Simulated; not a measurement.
# Co3W: convergence and cost

The task, for Co3W: see how the fraction of exact exchange in HSE06 moves the results.

Program: an electronic-structure code. Level of theory: DFT PBEsol, scalar-relativistic, plane waves, PAW for the base; runs at other levels say so in their headings and inputs. These are calculated values, not measurements.

**1. The structure to begin with**

It takes space group Pm-3m (No. 221, cubic). Conventional cell: a = 3.567 Å, b = 3.567 Å, c = 3.567 Å, α = 90.00°, β = 90.00°, γ = 90.00°. Co (site symmetry 4/mmm) has 8 Co at 2.52 Å and 4 W at 2.52 Å as nearest neighbours. W (site symmetry m-3m) has 12 Co at 2.52 Å as nearest neighbours.

Coordinates:

```cif
data_structure
_symmetry_space_group_name_H-M 'Pm-3m'
_symmetry_Int_Tables_number 221
_cell_length_a 3.5669
_cell_length_b 3.5669
_cell_length_c 3.5669
_cell_angle_alpha 90.000
_cell_angle_beta 90.000
_cell_angle_gamma 90.000
_cell_volume 45.38
loop_
_atom_site_label
_atom_site_type_symbol
_atom_site_symmetry_multiplicity
_atom_site_Wyckoff_symbol
_atom_site_fract_x
_atom_site_fract_y
_atom_site_fract_z
_atom_site_occupancy
Co1 Co 3 c 0.50000 0.50000 0.00000 1
W1 W 1 a 0.00000 0.00000 0.00000 1
```

Source of the structure: the Materials Project (structure only). It is taken as it stands there.

**2. The base run, which the others are set against**

Input file input.yaml:

```yaml
crystal:
  lattice:
    - [3.5668730067, 0.0, 0.0]
    - [0.0, 3.5668730067, 0.0]
    - [0.0, 0.0, 3.5668730067]
  atoms:
    - { symbol: Co, position: [0.5, 0.5, 0.0], spin: -0.24 }
    - { symbol: Co, position: [0.5, 0.0, 0.5], spin: -0.24 }
    - { symbol: Co, position: [0.0, 0.5, 0.5], spin: -0.24 }
    - { symbol: W, position: [0.0, 0.0, 0.0] }
basis:
  ecutwfc: 420
kpoints:
  mp_grid: { grid: [12, 12, 12] }
hamiltonian:
  xc: pbesol
scf:
  occupations: { method: gaussian, width: 0.1 }
output:
  forces: true
  stress: true
  eigenvalues: true
  populations: true
  write_density: true
  write_potential: true
  elf: true
  volumetric_format: npy
magnetization:
  spin_polarized: true
```

Its results, from an earlier run: -6383.9798 eV/atom at zero smearing, pressure -4.07 GPa, largest force 0.000 eV/Å, no gap on the mesh, site moments Co -0.25 (×3), W +0.07 μB, in 12 SCF cycles and 27 s.

**3. Fraction of exact exchange in HSE06 set to 0.05**

Input file input.yaml:

```yaml
crystal:
  lattice:
    - [3.5668730067, 0.0, 0.0]
    - [0.0, 3.5668730067, 0.0]
    - [0.0, 0.0, 3.5668730067]
  atoms:
    - { symbol: Co, position: [0.5, 0.5, 0.0], spin: -0.27 }
    - { symbol: Co, position: [0.5, 0.0, 0.5], spin: -0.27 }
    - { symbol: Co, position: [0.0, 0.5, 0.5], spin: -0.27 }
    - { symbol: W, position: [0.0, 0.0, 0.0] }
basis:
  ecutwfc: 420
kpoints:
  mp_grid: { grid: [6, 6, 6] }
hamiltonian:
  xc: { preset: hse06, exx: 0.05 }
scf:
  occupations: { method: gaussian, width: 0.1 }
output:
  forces: true
  stress: true
  eigenvalues: true
  populations: true
magnetization:
  spin_polarized: true
```

Launch:

```console
$ dft run input.yaml --threads 1 --pin off --max-ram 2560MiB --backend cpu --events-out ev --progress --plain --runs-dir out
```

What it wrote, shortened:

```text
Warning: output.stress: scf.convergence.dr2_threshold = 1e-7 eV (the SCF's general default) is looser than the 4e-10 eV advised for a printed stress (1e-10 eV for each atom of the cell: 4). What an SCF threshold leaves in a stress goes as its square root, and in the free energy as the [...]
Warning: output.stress: scf.exx.energy_threshold = 1e-6 eV is looser than the 4e-8 eV advised for a stress under a hybrid functional (1e-8 eV for each atom of the cell: 4). Every SCF of the exchange loop can meet its threshold on dr2 while the loop round them stops early: no threshold on [...]
Warning: RAYON_NUM_THREADS=1 ignored (pool sized by the plan → 1); use --threads N
[...]
Pseudopotentials: kind: paw
Pseudopotential: Co, paw, valence charge 17, recommended cutoff 420 eV (normal), Co.paw
Pseudopotential: W, paw, valence charge 14, recommended cutoff 420 eV (normal), W.paw
Functional definition: unnamed
[...]
Crystal: 4 atoms, lattice volume = 45.380 Å³
Basis set: ecut = 420 eV, 895 PW (Γ), exchange–correlation on 48×48×48 points (8 copies of the dense FFT grid, shifted against one another)
Bands: 40, of which v1, the nominal top of the filled ones, is band 33 counted from 1 (32 counted from 0)
Symmetry: 48 space group operations
Space group: Pm-3m (ITA 221), of the structure as read, at distance tolerance 3.6e-5 Å
Magnetic group: BNS 221.92 (UNI 1594), of the structure as read, at distance tolerance 3.6e-5 Å
k-points: 20 of 216
[...]
Starting moments: Σ|m| = 0.81 μB on 3 of 4 sites
[...]
SCF iter   1: F=—  HF=-25765.105984 eV  |F-HF|=—  |Δ(HF+E_count)|=         —  Δρ=5.92e-2 (↑5.92e-2 ↓5.54e-2)  dr2=9.93e0  dr2_m=1.46e-2  M=-0.499 μB ∫|m|=0.682 μB  β_m=0.30  ethr=1.52e-2  ⟨swp⟩=2.2  Hψ=7519  notcnv=0
[...]
hybrid outer 2: dexx = +2.944e-7 eV, tail = 1.77e-8 eV, Δε = 2.34e-3 eV (about 9.82e-5 eV left of the loop's levels)
this state was not tested for a lower state beside it, because the functional holds exact exchange (a hybrid, or Hartree-Fock), whose exchange loop this test does not read (fock_operator); the stability check (scf.self_checks: high) cannot read this state: a pseudopotential is PAW: the [...]
hybrid SCF converged: 2 outer / 16 inner (+25 warm-up), last move |dexx| = 2.94e-7 eV, tail = 1.77e-8 eV
Magnetization: -0.9777 μB (32.0112 up, 32.9888 down)
Absolute magnetization: 1.7019 μB (∫|ρ↑−ρ↓|, with the PAW one-centre terms)
Spin contamination: 0.0679 ħ² per cell (⟨S²⟩ above its minimum at these occupations)
Per-site moments (μB) at R_I (Å): [(-0.43742407527137084, 1.0403910374008882), (-0.43742407527137117, 1.0403910374008882), (-0.4374240752713709, 1.0403910374008882), (0.15513979753932539, 1.0403910374008882)]
Free energy (F): -25761.890901 eV
Frozen-core exchange: fock
[...]
E sigma→0 (E₀):  -25761.887183 eV
Entropy (-TS):   -0.007436 eV (-1.859 meV/atom)
Fermi energy:    21.523265 eV
[...]
--- Forces (eV/Å), atoms counted from 1 ---
  atom   1  Co     0.00000000     0.00000000     0.00000000
  atom   2  Co     0.00000000    -0.00000000     0.00000000
  atom   3  Co     0.00000000    -0.00000000     0.00000000
  atom   4  W     -0.00000000     0.00000000     0.00000000
[...]
--- Stress (GPa, compression-positive) ---
        4.742308      -0.000000       0.000000
       -0.000000       4.742308      -0.000000
        0.000000      -0.000000       4.742308
  P = ⅓ Tr σ = 4.7423 GPa (47.423 kbar)
--- Band table (eV; the first three rows and the last of 40) ---
[...]
--- Löwdin populations: 4 sites ---
  site symbol       q [e]    m [muB]
     0     Co     16.7737    -0.4386
     1     Co     16.7737    -0.4386
     2     Co     16.7737    -0.4386
     3      W     13.9143     0.2529
  spilling = 0.011762 (of n_electrons = 65.000000)
```

Run time: 3.8 min. Hardware: 1 thread of Intel Xeon at 2.70GHz, shared host; peak memory 2.2 GiB.

Read-out: -6440.4718 eV/atom at zero smearing, pressure 4.74 GPa and no gap on the mesh. Site moments in spheres: Co -0.44 (×3), W +0.16 μB; cell moment -0.98 μB. The log warns that the count of filled bands differs between k-points; that the state wasn't tested for a lower one.

**4. Fraction of exact exchange in HSE06 set to 0.15**

Edit input.yaml of step 3 so:

```diff
@@ -15,3 +15,3 @@
 hamiltonian:
-  xc: { preset: hse06, exx: 0.05 }
+  xc: { preset: hse06, exx: 0.15 }
 scf:
```

Launch:

```console
$ dft run input.yaml --threads 1 --pin off --max-ram 2560MiB --backend cpu --events-out ev --progress --plain --runs-dir out
```

What it wrote, shortened:

```text
Warning: output.stress: scf.convergence.dr2_threshold = 1e-7 eV (the SCF's general default) is looser than the 4e-10 eV advised for a printed stress (1e-10 eV for each atom of the cell: 4). What an SCF threshold leaves in a stress goes as its square root, and in the free energy as the [...]
Warning: output.stress: scf.exx.energy_threshold = 1e-6 eV is looser than the 4e-8 eV advised for a stress under a hybrid functional (1e-8 eV for each atom of the cell: 4). Every SCF of the exchange loop can meet its threshold on dr2 while the loop round them stops early: no threshold on [...]
Warning: RAYON_NUM_THREADS=1 ignored (pool sized by the plan → 1); use --threads N
[...]
Pseudopotentials: kind: paw
Pseudopotential: Co, paw, valence charge 17, recommended cutoff 420 eV (normal), Co.paw
Pseudopotential: W, paw, valence charge 14, recommended cutoff 420 eV (normal), W.paw
Functional definition: unnamed
[...]
Crystal: 4 atoms, lattice volume = 45.380 Å³
Basis set: ecut = 420 eV, 895 PW (Γ), exchange–correlation on 48×48×48 points (8 copies of the dense FFT grid, shifted against one another)
[...]
Magnetization: -1.1776 μB (31.9112 up, 33.0888 down)
Absolute magnetization: 2.5221 μB (∫|ρ↑−ρ↓|, with the PAW one-centre terms)
Spin contamination: 0.2340 ħ² per cell (⟨S²⟩ above its minimum at these occupations)
Per-site moments (μB) at R_I (Å): [(-0.5931704005316848, 1.0403910374008882), (-0.5931704005316838, 1.0403910374008882), (-0.5931704005316845, 1.0403910374008882), (0.2653574825863521, 1.0403910374008882)]
Free energy (F): -25758.948274 eV
Frozen-core exchange: fock
[...]
E sigma→0 (E₀):  -25758.946040 eV
Entropy (-TS):   -0.004467 eV (-1.117 meV/atom)
Fermi energy:    21.648792 eV
[...]
--- Forces (eV/Å), atoms counted from 1 ---
  atom   1  Co    -0.00000000     0.00000000     0.00000000
  atom   2  Co     0.00000000    -0.00000000     0.00000000
  atom   3  Co     0.00000000     0.00000000     0.00000000
  atom   4  W     -0.00000000     0.00000000    -0.00000000
[...]
--- Stress (GPa, compression-positive) ---
        1.535057      -0.000000       0.000000
       -0.000000       1.535057       0.000000
        0.000000       0.000000       1.535057
  P = ⅓ Tr σ = 1.5351 GPa (15.351 kbar)
--- Band table (eV; the first three rows and the last of 40) ---
[...]
--- Löwdin populations: 4 sites ---
  site symbol       q [e]    m [muB]
     0     Co     16.7826    -0.5929
     1     Co     16.7826    -0.5929
     2     Co     16.7826    -0.5929
     3      W     13.8499     0.4444
  spilling = 0.012343 (of n_electrons = 65.000000)
```

Run time: 4.7 min. Hardware: 1 thread of Intel Xeon at 2.70GHz, shared host; peak memory 2.2 GiB.

Result: -6439.7365 eV/atom at zero smearing, pressure 1.54 GPa and no gap on the mesh. Site moments in spheres: Co -0.59 (×3), W +0.27 μB; cell moment -1.18 μB. The log warns that the count of filled bands differs between k-points; that the state wasn't tested for a lower one.

**5. Fraction of exact exchange in HSE06: 0.25**

Edit input.yaml of step 4 so:

```diff
@@ -15,3 +15,3 @@
 hamiltonian:
-  xc: { preset: hse06, exx: 0.15 }
+  xc: { preset: hse06, exx: 0.25 }
 scf:
```

Launch:

```console
$ dft run input.yaml --threads 1 --pin off --max-ram 2560MiB --backend cpu --events-out ev --progress --plain --runs-dir out
```

What it wrote, shortened:

```text
Warning: output.stress: scf.convergence.dr2_threshold = 1e-7 eV (the SCF's general default) is looser than the 4e-10 eV advised for a printed stress (1e-10 eV for each atom of the cell: 4). What an SCF threshold leaves in a stress goes as its square root, and in the free energy as the [...]
Warning: output.stress: scf.exx.energy_threshold = 1e-6 eV is looser than the 4e-8 eV advised for a stress under a hybrid functional (1e-8 eV for each atom of the cell: 4). Every SCF of the exchange loop can meet its threshold on dr2 while the loop round them stops early: no threshold on [...]
Warning: RAYON_NUM_THREADS=1 ignored (pool sized by the plan → 1); use --threads N
[...]
Pseudopotentials: kind: paw
Pseudopotential: Co, paw, valence charge 17, recommended cutoff 420 eV (normal), Co.paw
Pseudopotential: W, paw, valence charge 14, recommended cutoff 420 eV (normal), W.paw
Functional definition: unnamed
[...]
Crystal: 4 atoms, lattice volume = 45.380 Å³
Basis set: ecut = 420 eV, 895 PW (Γ), exchange–correlation on 48×48×48 points (8 copies of the dense FFT grid, shifted against one another)
[...]
Magnetization: -1.1944 μB (31.9028 up, 33.0972 down)
Absolute magnetization: 3.4618 μB (∫|ρ↑−ρ↓|, with the PAW one-centre terms)
Spin contamination: 0.5991 ħ² per cell (⟨S²⟩ above its minimum at these occupations)
Per-site moments (μB) at R_I (Å): [(-0.7329996324001994, 1.0403910374008882), (-0.7329996324001994, 1.0403910374008882), (-0.7329996324001984, 1.0403910374008882), (0.4643365978439689, 1.0403910374008882)]
Free energy (F): -25756.323291 eV
Frozen-core exchange: fock
[...]
E sigma→0 (E₀):  -25756.321056 eV
Entropy (-TS):   -0.004470 eV (-1.118 meV/atom)
Fermi energy:    21.554329 eV
[...]
--- Forces (eV/Å), atoms counted from 1 ---
  atom   1  Co     0.00000000    -0.00000000    -0.00000000
  atom   2  Co     0.00000000    -0.00000000     0.00000000
  atom   3  Co     0.00000000     0.00000000     0.00000000
  atom   4  W     -0.00000000    -0.00000000    -0.00000000
[...]
--- Stress (GPa, compression-positive) ---
        0.458470      -0.000000       0.000000
       -0.000000       0.458470       0.000000
       -0.000000       0.000000       0.458470
  P = ⅓ Tr σ = 0.4585 GPa (4.585 kbar)
--- Band table (eV; the first three rows and the last of 40) ---
[...]
--- Löwdin populations: 4 sites ---
  site symbol       q [e]    m [muB]
     0     Co     16.7913    -0.7374
     1     Co     16.7913    -0.7374
     2     Co     16.7913    -0.7374
     3      W     13.8000     0.7676
  spilling = 0.012710 (of n_electrons = 65.000000)
```

Wall time 4.5 min (1 thread of Intel Xeon at 2.70GHz, shared host); peak memory 2.2 GiB.

This run gives -6439.0803 eV/atom at zero smearing, pressure 0.46 GPa and no gap on the mesh. Site moments in spheres: Co -0.73 (×3), W +0.46 μB; cell moment -1.19 μB. The log warns that the count of filled bands differs between k-points; that the state wasn't tested for a lower one.

**6. Fraction of exact exchange in HSE06: 0.35**

Edit input.yaml of step 5 so:

```diff
@@ -15,3 +15,3 @@
 hamiltonian:
-  xc: { preset: hse06, exx: 0.25 }
+  xc: { preset: hse06, exx: 0.35 }
 scf:
```

Launch:

```console
$ dft run input.yaml --threads 1 --pin off --max-ram 2560MiB --backend cpu --events-out ev --progress --plain --runs-dir out
```

What it wrote, shortened:

```text
Warning: output.stress: scf.convergence.dr2_threshold = 1e-7 eV (the SCF's general default) is looser than the 4e-10 eV advised for a printed stress (1e-10 eV for each atom of the cell: 4). What an SCF threshold leaves in a stress goes as its square root, and in the free energy as the [...]
Warning: output.stress: scf.exx.energy_threshold = 1e-6 eV is looser than the 4e-8 eV advised for a stress under a hybrid functional (1e-8 eV for each atom of the cell: 4). Every SCF of the exchange loop can meet its threshold on dr2 while the loop round them stops early: no threshold on [...]
Warning: RAYON_NUM_THREADS=1 ignored (pool sized by the plan → 1); use --threads N
[...]
Pseudopotentials: kind: paw
Pseudopotential: Co, paw, valence charge 17, recommended cutoff 420 eV (normal), Co.paw
Pseudopotential: W, paw, valence charge 14, recommended cutoff 420 eV (normal), W.paw
Functional definition: unnamed
[...]
Crystal: 4 atoms, lattice volume = 45.380 Å³
Basis set: ecut = 420 eV, 895 PW (Γ), exchange–correlation on 48×48×48 points (8 copies of the dense FFT grid, shifted against one another)
[...]
Magnetization: -1.2378 μB (31.8811 up, 33.1189 down)
Absolute magnetization: 4.6582 μB (∫|ρ↑−ρ↓|, with the PAW one-centre terms)
Spin contamination: 1.2287 ħ² per cell (⟨S²⟩ above its minimum at these occupations)
Per-site moments (μB) at R_I (Å): [(-0.9177305383197134, 1.0403910374008882), (-0.917730538319714, 1.0403910374008882), (-0.9177305383197141, 1.0403910374008882), (0.746956661199207, 1.0403910374008882)]
Free energy (F): -25754.081201 eV
Frozen-core exchange: fock
[...]
E sigma→0 (E₀):  -25754.078761 eV
Entropy (-TS):   -0.004880 eV (-1.220 meV/atom)
Fermi energy:    21.562955 eV
[...]
--- Forces (eV/Å), atoms counted from 1 ---
  atom   1  Co    -0.00000000    -0.00000000     0.00000000
  atom   2  Co     0.00000000    -0.00000000     0.00000000
  atom   3  Co     0.00000000    -0.00000000     0.00000000
  atom   4  W     -0.00000000    -0.00000000     0.00000000
[...]
--- Stress (GPa, compression-positive) ---
        4.548364       0.000000       0.000000
        0.000000       4.548364       0.000000
       -0.000000       0.000000       4.548364
  P = ⅓ Tr σ = 4.5484 GPa (45.484 kbar)
--- Band table (eV; the first three rows and the last of 40) ---
[...]
--- Löwdin populations: 4 sites ---
  site symbol       q [e]    m [muB]
     0     Co     16.7869    -0.9340
     1     Co     16.7869    -0.9340
     2     Co     16.7869    -0.9340
     3      W     13.7774     1.2166
  spilling = 0.013258 (of n_electrons = 65.000000)
```

Run time: 4.2 min. Hardware: 1 thread of Intel Xeon at 2.70GHz, shared host; peak memory 2.2 GiB.

This run gives -6438.5197 eV/atom at zero smearing, pressure 4.55 GPa and no gap on the mesh. Site moments in spheres: Co -0.92 (×3), W +0.75 μB; cell moment -1.24 μB. The log warns that the count of filled bands differs between k-points; that the state wasn't tested for a lower one.

**7. The sweep of the fraction of exact exchange in HSE06 side by side**

The atoms stay where they are; pressure is positive in compression. Site moments are spin moments in atom-centred spheres that scale with the neighbour distance.

```csv
fraction of exact exchange in HSE06,gap on the mesh (eV),pressure (GPa),site moments (μB),CPU time,time against the first
0.05,metal,4.7,"Co -0.44 (×3), W +0.15",3.8 min,1
0.15,metal,1.5,"Co -0.59 (×3), W +0.27",4.7 min,1.2
0.25,metal,0.5,"Co -0.73 (×3), W +0.46",4.5 min,1.2
0.35,metal,4.5,"Co -0.92 (×3), W +0.75",4.2 min,1.1
```

The times were taken beside other jobs on the same host; read them as orders of magnitude.

**8. Summary of results**

```
                                                   quantity                                               value
gap on the mesh (eV) by fraction of exact exchange in HSE06  0.05: metal; 0.15: metal; 0.25: metal; 0.35: metal
```

**Reading.** No run finds a gap on its mesh. The largest site moment goes from 0.44 μB (0.05) to 0.92 μB (0.35). Other magnetic orders or occupations could lie lower; they were not searched in full. Spin-orbit coupling is left out for W.
